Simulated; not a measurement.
The system is YVO4.

```
Y V O
1.0
    -3.55000    3.55000    3.13500
     3.55000   -3.55000    3.13500
     3.55000    3.55000   -3.13500
Y V O
2 2 8
Cartesian
  0.0000 3.5500 1.5675
  0.0000 0.0000 0.0000
  3.5500 0.0000 1.5675
  0.0000 0.0000 3.1350
  1.3490 0.0000 4.0755
  3.5500 1.3490 2.5080
  2.2010 3.5500 0.9405
  3.5500 -1.3490 2.5080
  4.8990 0.0000 0.6270
  3.5500 2.2010 -0.9405
  2.2010 0.0000 0.6270
  0.0000 1.3490 2.1945
```

* Program: an electronic-structure code
* Task: relaxation of cell and atoms
* Functional: r2SCAN
* Potentials or basis: built-in PAW
* Cutoff: 500 eV (not typed: the program's choice for these potentials)
* k mesh: 6 × 6 × 6
* Occupations: fermi-dirac, width 0.05 eV
* Spin: collinear spin, ferromagnetic start
* Starting moments: [0.0, 0.0, 2.0, 2.0, 0.0, 0.0, 0.0, 0.0, 0.0, 0.0, 0.0, 0.0] μB

At the start: volume 13.17 Å³/atom.

Task: How do energy, volume and symmetry change on relaxing?

Result: It ends after 7 steps and the volume is 13.31 Å³/atom (+1.0 %); space group I4_1/amd (No. 141, to 0.05 Å); moment 0.00 μB per cell.

Step by step:
```tsv
step	energy change (eV)	largest force (eV/Å)	volume (Å³)
1	0.0000	3.3187	158.04
2	-0.9091	0.7944	152.98
3	-1.2876	0.2348	158.30
4	-1.3004	0.1421	159.23
5	-1.3051	0.0161	159.71
6	-1.3051	0.0018	159.69
7	-1.3061	0.0020	159.69
```

Final structure:
```
Y V O
1.0
    -3.56439    3.56439    3.14233
     3.56439   -3.56439    3.14233
     3.56439    3.56439   -3.14233
Y V O
2 2 8
Direct
  0.75000 0.25000 0.50000
  0.00000 0.00000 0.00000
  0.25000 0.75000 0.50000
  0.50000 0.50000 0.00000
  0.67360 0.85766 0.18406
  0.60766 0.92360 0.68406
  0.67360 0.48954 0.81594
  0.23954 0.92360 0.31594
  0.07640 0.76046 0.68406
  0.14234 0.32640 0.81594
  0.07640 0.39234 0.31594
  0.51046 0.32640 0.18406
```

Caveat: the magnetic or orbital state may not be the lowest; the plane-wave basis is chosen anew once the cell has moved, so the energies of steps on either side of that aren't comparable; the PAW data sets come from PBE, with cores solved anew for the run's functional, which leaves a small shift of forces and pressure; the starting moments weren't kept.

Time and hardware: the r2SCAN cell relaxation behind this (12 atoms in its input) took 2.3 min on 4 threads of Intel Xeon Platinum 8375C (Ice Lake), with a peak memory of 1.5 GiB. Command: `dft run input.yaml --threads 4 --pin off --max-ram 11264MiB --backend cpu --events-out ev --progress --plain --runs-dir out`. The host was shared, so the time is rough. The program was a development build.
